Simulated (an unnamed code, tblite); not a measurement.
SnS: GFN2-xTB, run from Python

These are simulated results from tblite 0.8.0, not measurements. The cell began as a measured structure and was relaxed with r2SCAN+rVV10 in plane waves (unnamed code). All runs are without spin polarisation.

The symmetry is Fm-3m (No. 225, cubic); a = 5.777 Å in the conventional setting, 24.10 Å³ an atom. Sn is surrounded by 6 S at 2.89 Å; S is surrounded by 6 Sn at 2.89 Å.

tblite solves periodic systems at the zone centre alone, so the script builds a cluster of 2×2×2 conventional cells (64 atoms), which folds in a coarse mesh of k points.

The script, run.py:

```python
import json
from ase import Atoms
from ase.build import make_supercell
from ase.units import Bohr, GPa, Hartree
from tblite.interface import Calculator

atoms = Atoms(['Sn', 'S'],
              cell=[[0.0, 2.88842833, 2.88842833], [2.88842833, 0.0, 2.88842833], [2.88842833, 2.88842833, 0.0]],
              scaled_positions=[[0.5, 0.5, 0.5], [0.0, 0.0, 0.0]],
              pbc=True)
cluster = make_supercell(atoms, [[-2, 2, 2], [2, -2, 2], [2, 2, -2]])
calc = Calculator('GFN2-xTB', cluster.numbers, cluster.positions / Bohr, lattice=cluster.cell[:] / Bohr, periodic=cluster.pbc)
calc.set('temperature', 0.02 / Hartree)
calc.set('max-iter', 150)
res = calc.singlepoint()
levels = res.get('orbital-energies') * Hartree
nv = round(res.get('orbital-occupations').sum() / 2)
cells = len(cluster) // len(atoms)
out = {'energy_per_cell': res.get('energy') * Hartree / cells, 'homo': levels[nv - 1], 'lumo': levels[nv],
       'stress': (-res.get('virial') * Hartree / cluster.get_volume() / GPa).tolist(), 'charges': res.get('charges')[:len(atoms)].tolist(), 'electrons': 2 * nv / cells}
json.dump(out, open('results.json', 'w'))
for key, value in out.items():
    print(key, value)
```

Command: `python run.py`.

The log:

```
------------------------------------------------------------
  cycle        total energy    energy error   density error
------------------------------------------------------------
      1     -163.0822669740  -1.6326020E+02   3.5869290E-01
      2     -127.8783397769   3.5203927E+01   5.4973032E-01
      3     -171.6874113480  -4.3809072E+01   2.0296369E-01
      4     -174.8769582462  -3.1895469E+00   2.9972390E-02
      5     -175.0022151254  -1.2525688E-01   7.8020131E-03
      6     -174.9792325065   2.2982619E-02   1.5148536E-02
      7     -174.9860059982  -6.7734917E-03   1.2555027E-02
      8     -175.0038505969  -1.7844599E-02   2.1723034E-03
      9     -175.0041381895  -2.8759262E-04   2.7510088E-04
     10     -175.0041380410   1.4843741E-07   2.5912184E-04
     11     -175.0041396058  -1.5647422E-06   2.2569150E-04
     12     -175.0041419267  -2.3208785E-06   2.1017654E-04
     13     -175.0041420384  -1.1170144E-07   1.2447463E-04
     14     -175.0041427313  -6.9293034E-07   4.4641837E-05
     15     -175.0041428159  -8.4605517E-08   1.6616594E-05
------------------------------------------------------------

energy_per_cell -148.81579018834844
homo -8.790036117950967
lumo -6.779118681460826
stress [[4.480201280122703, -1.5264684623248408e-13, -2.08115128125818e-13], [-1.5257747916084755e-13, 4.480201280123034, -9.4706483823617e-16], [-2.080708447638532e-13, -9.320331185120051e-16, 4.480201280123092]]
charges [0.5540901170550486, -0.5540891633152742]
electrons 10.0
```

The cycle table is in hartree for the whole cluster, and the lines after it are in eV (the energy for one cell). The printed stress is in GPa and positive in compression, and the pressure is its mean diagonal.

GFN2-xTB gives a gap of 2.01 eV. On the same cell, plane-wave PBE (unnamed code, 8×8×8 k points and the special points) gives no gap at the points read and r2SCAN a gap of 0.08 eV; on shared hosts these took about 2.1 and 5.2 core-seconds on the 2-atom cell. Spin-orbit coupling, left out in all these runs, can cut or reorder the gap by tenths of an eV, up to about 1 eV with Pb or Bi. It shows a gap where PBE has none, though the cluster may miss the k points where PBE's bands overlap. xTB was fitted to molecules, so gaps, charges and pressures of solids can be far off, and the gap also depends on the size of the cluster.

The same script was run on cells scaled at fixed shape and fractional coordinates:

```json
{"volume (Å³/atom)": "21.21", "energy (meV/atom)": "136.7", "pressure (GPa, positive in compression)": "11.19", "gap (eV)": "1.89"}
{"volume (Å³/atom)": "22.65", "energy (meV/atom)": "53.5", "pressure (GPa, positive in compression)": "7.32", "gap (eV)": "1.95"}
{"volume (Å³/atom)": "24.10", "energy (meV/atom)": "0.0", "pressure (GPa, positive in compression)": "4.48", "gap (eV)": "2.01"}
{"volume (Å³/atom)": "25.54", "energy (meV/atom)": "-32.5", "pressure (GPa, positive in compression)": "3.49", "gap (eV)": "2.07"}
{"volume (Å³/atom)": "26.99", "energy (meV/atom)": "-66.0", "pressure (GPa, positive in compression)": "1.33", "gap (eV)": "2.14"}
```

The minimum lies beyond the largest of these volumes.

xTB was fitted mostly to molecules, and a small cluster samples few k points, so gaps, pressures and kinks along a curve can be far from a solid's.

No spin-orbit coupling is included; it can move band edges with weight on the heavy atoms by tenths of an eV.
